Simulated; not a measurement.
# Forms of Cs₂Pt: one energy to predict

The calculation used DFT PBE, scalar-relativistic, plane waves, PAW. Settings: cutoff 420 eV, Γ-centred meshes spaced at most about 0.3 Å⁻¹, and about 0.25 Å⁻¹ or finer for metals (2π included), Gaussian smearing. No spin polarisation.

These are static total energies at zero pressure. Rows are sorted by volume; energies count from the lowest form computed. Coordination counts all near atoms (those within 1.25 times the shortest distance at each site; a plus sign parts nearer from farther groups; a slash parts the counts of unlike sites). The table shows 5 of 6 forms computed.

```tsv
row	form	source	atoms	coordination	V (Å³/atom)	gap on mesh (eV)	ΔE (meV/atom)
1	P6/mmm	invented	3	Cs 3+8, Pt 14	40.1	0	?
2	P6_3/mmc	Materials Project	6	Cs 3+8/14, Pt 3+8	40.3	1.71	0
3	I4/mmm	invented	3	Cs 5+8, Pt 8+4	41.7	0.29	69
4	rutile type, P4_2/mnm	invented	6	Cs 3+1, Pt 6	55.2	1.23	2
5	cuprite type, Pn-3m	invented	6	Cs 2, Pt 4	66.5	0.70	153
```

The cell of row 1:

```xyz
3
Lattice="5.8828 0.0000 0.0000 -2.9414 5.0946 0.0000 0.0000 0.0000 4.0113" Properties=species:S:1:pos:R:3 pbc="T T T"
Cs    0.0000    3.3964    2.0056
Cs    2.9414    1.6982    2.0056
Pt    0.0000    0.0000    0.0000
```

**Question.** How far above the lowest form does the open row lie?

**Answer.** 292 meV/atom, which puts it above row 5, the highest in the table. Counting all near atoms, row 1 has Cs 3+8, Pt 14 and the lowest form (row 2) has Cs 3+8/14, Pt 3+8.

Materials Project cells can be hypothetical, and an observed structure of this formula, if there is one, may be missing.

Spin–orbit coupling, which can matter for Pt, is left out. Kohn–Sham gaps at this level usually fall short of measured ones. Cells relaxed within their symmetry can be saddle points. Some types were kept out of the candidates beforehand, so the set may lack a known form.
